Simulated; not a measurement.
Molecular dynamics on a 2×2×1 supercell (16 atoms) of PtSb (P6_3/mmc), relaxed with r2SCAN. Forces come from PBE in a plane-wave code: Langevin thermostat and barostat (NPT), 200 K, steps of 2 fs. Spin polarisation is off, nuclei are classical, and the run is far too short for thermal averages.

```yaml
crystal:
  lattice:
    - [8.312105188, 0.0, 0.0]
    - [-4.156052594, 7.1984942517, 0.0]
    - [0.0, 0.0, 5.582849134]
  atoms:
    - { symbol: Sb, position: [0.1666666667, 0.3333333333, 0.25] }
    - { symbol: Sb, position: [0.3333333333, 0.1666666667, 0.75] }
    - { symbol: Pt, position: [0.0, 0.0, 0.0] }
    - { symbol: Pt, position: [0.0, 0.0, 0.5] }
    - { symbol: Sb, position: [0.1666666667, 0.8333333333, 0.25] }
    - { symbol: Sb, position: [0.3333333333, 0.6666666667, 0.75] }
    - { symbol: Pt, position: [0.0, 0.5, 0.0] }
    - { symbol: Pt, position: [0.0, 0.5, 0.5] }
    - { symbol: Sb, position: [0.6666666667, 0.3333333333, 0.25] }
    - { symbol: Sb, position: [0.8333333333, 0.1666666667, 0.75] }
    - { symbol: Pt, position: [0.5, 0.0, 0.0] }
    - { symbol: Pt, position: [0.5, 0.0, 0.5] }
    - { symbol: Sb, position: [0.6666666667, 0.8333333333, 0.25] }
    - { symbol: Sb, position: [0.8333333333, 0.6666666667, 0.75] }
    - { symbol: Pt, position: [0.5, 0.5, 0.0] }
    - { symbol: Pt, position: [0.5, 0.5, 0.5] }
kpoints:
  mp_grid: { grid: [3, 3, 2] }
hamiltonian:
  xc: pbe
scf:
  occupations: { method: fermi_dirac, width: 0.02 }
md:
  ensemble: npt_langevin
  temperature: 200
  timestep: 2.0
  n_steps: 40
  initial_velocities: maxwell_boltzmann
  seed: 8761
```

Command: `dft run input.yaml --threads 4 --pin off --max-ram 3686MiB --backend cpu --events-out ev --progress --plain --runs-dir out`. It ended after 7.6 min on 4 threads of Arm Neoverse N1, on a shared host; peak host memory 1.8 GiB.

| step | t (fs) | T (K) | free energy F from step 0 (meV/atom) | kinetic energy (meV/atom) | pressure (GPa) | volume (Å³/atom) | largest force (eV/Å) |
| --- | --- | --- | --- | --- | --- | --- | --- |
| 0 | 0 | 188 | 0.0 | 24.2 | 3.18 | 20.88 | 0.00 |
| 1 | 2 | 173 | -0.1 | 22.3 | 3.12 | 20.88 | 0.07 |
| 2 | 4 | 171 | -0.3 | 22.2 | 2.98 | 20.91 | 0.13 |
| 3 | 6 | 183 | -0.7 | 23.7 | 2.71 | 20.95 | 0.19 |
| 4 | 8 | 173 | -1.2 | 22.4 | 2.35 | 21.00 | 0.25 |
| 5 | 10 | 193 | -1.5 | 24.9 | 1.98 | 21.06 | 0.30 |
| 6 | 12 | 191 | -1.6 | 24.7 | 1.58 | 21.12 | 0.35 |
| 7 | 14 | 179 | -1.5 | 23.2 | 1.19 | 21.19 | 0.39 |
| 8 | 16 | 163 | -1.1 | 21.1 | 0.79 | 21.25 | 0.44 |
| 9 | 18 | 171 | -0.6 | 22.1 | 0.43 | 21.31 | 0.48 |
| 10 | 20 | 156 | 0.2 | 20.1 | 0.09 | 21.37 | 0.53 |
| 11 | 22 | 143 | 1.0 | 18.5 | -0.25 | 21.43 | 0.57 |
| 12 | 24 | 147 | 2.0 | 19.0 | -0.59 | 21.49 | 0.61 |
| 13 | 26 | 142 | 3.2 | 18.4 | -0.90 | 21.55 | 0.66 |
| 14 | 28 | 129 | 4.3 | 16.7 | -1.16 | 21.60 | 0.70 |
| 15 | 30 | 132 | 5.4 | 17.1 | -1.39 | 21.64 | 0.74 |
| 16 | 32 | 124 | 6.6 | 16.0 | -1.61 | 21.69 | 0.77 |
| 17 | 34 | 123 | 7.6 | 16.0 | -1.79 | 21.72 | 0.81 |
| 18 | 36 | 112 | 8.6 | 14.5 | -1.92 | 21.75 | 0.83 |
| 19 | 38 | 115 | 9.5 | 14.9 | -2.00 | 21.77 | 0.85 |

The temperature starts at 188 K, is lowest at step 18 (112 K, 36 fs) and ends at 115 K. The thermostat hasn't had time to restore it. The atoms start on their lattice sites with kinetic energy alone, so much of it first passes into potential energy. The job's limit cut the run after 19 of 40 steps.

Positions (Å) and forces (eV/Å) at step 19:
```
cell (Å): 8.429 0.000 0.000; -4.214 7.299 0.000; 0.000 0.000 5.661
Sb   0.003   2.479   1.389     0.130  -0.453   0.187
Sb   2.114   1.228   4.244    -0.092  -0.125   0.013
Pt   0.001  -0.002  -0.018     0.082   0.154   0.195
Pt   0.009  -0.015   2.834     0.019   0.153  -0.257
Sb  -2.067   6.066   1.344    -0.382   0.372   0.358
Sb  -0.018   4.860   4.252     0.290  -0.062  -0.184
Pt  -2.097   3.679   0.027    -0.061  -0.308  -0.795
Pt  -2.102   3.681   2.769     0.028  -0.234   0.800
Sb   4.231   2.363   1.421    -0.161   0.500  -0.004
Sb   6.318   1.222   4.242     0.068   0.046  -0.115
Pt   4.204  -0.024  -0.004     0.222   0.090  -0.097
Pt   4.192   0.007   2.834     0.210  -0.191   0.039
Sb   2.139   6.102   1.368    -0.107  -0.178   0.292
Sb   4.286   4.884   4.216    -0.505  -0.218   0.009
Pt   2.116   3.657   0.075     0.151   0.055  -0.409
Pt   2.110   3.583   2.887     0.108   0.401  -0.032
```
